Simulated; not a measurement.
**K3Sr: what symmetry allows forces and stress to be**

```
K Sr
1.0
     0.00000    5.24045    5.31794
     5.31794    0.00000    5.31794
     5.31794    5.24045    0.00000
K Sr
3 1
Direct
  0.26026 0.23974 0.26026
  0.76026 0.73974 0.76026
  0.50428 0.49572 0.50428
  0.97521 0.02479 0.97521
```

The calculation used an electronic-structure code, DFT PBE, scalar-relativistic, plane waves, PAW.

Plane waves to 420 eV, a k mesh through Γ of 6×6×6 on the computed 4-atom cell and Gaussian smearing (0.10 eV); no spin polarisation.

This distorted cell has space group I4mm, with 8 operations.

**Question.** Without a calculation: in which directions can each atom feel a force?

**Answer.** A force must be left unchanged by every operation that keeps its atom in place, so it lies in the space that those operations leave fixed. Atoms that the group maps onto each other feel forces of one size.
```tsv
atom	site symmetry	operations at the site	equivalent to atom	allowed force (Cartesian)
K1	2mm.	4	1	along (0.00, 1.00, 0.00)
K2	2mm.	4	1	along (0.00, 1.00, 0.00)
K3	4mm	8	3	along (0.00, 1.00, 0.00)
Sr4	4mm	8	4	along (0.00, 1.00, 0.00)
```

That leaves 3 independent force components of 12, tied by 1 condition that the forces sum to zero, so 2 remain. A relaxation in this cell that keeps the symmetry moves the atoms in these directions alone.

**Question.** And the stress tensor?

**Answer.** It must be invariant under the point group, which leaves 2 independent components: yz, xz, xy vanish; xx = zz.

**Question.** Do the computed values obey this?

**Answer.** Yes. Forces (eV/Å):
```
K1   0.000 -0.111  0.000
K2   0.000 -0.111  0.000
K3   0.000  0.006  0.000
Sr4  0.000  0.216  0.000
```

Stress (GPa, compression positive, xx yy zz yz xz xy): -0.26 -0.29 -0.26 0.00 0.00 0.00. The program imposes the same operations on density, forces and stress, so this confirms the analysis and is no independent test of the calculation.

Run time: the PBE single point behind this (4 atoms in its input) took 27 s on one thread (processor not recorded). The command was `dft run input.yaml --threads 1 --pin off --max-ram 1331MiB --backend cpu --events-out ev --progress --plain --runs-dir out`. The program was a development build.
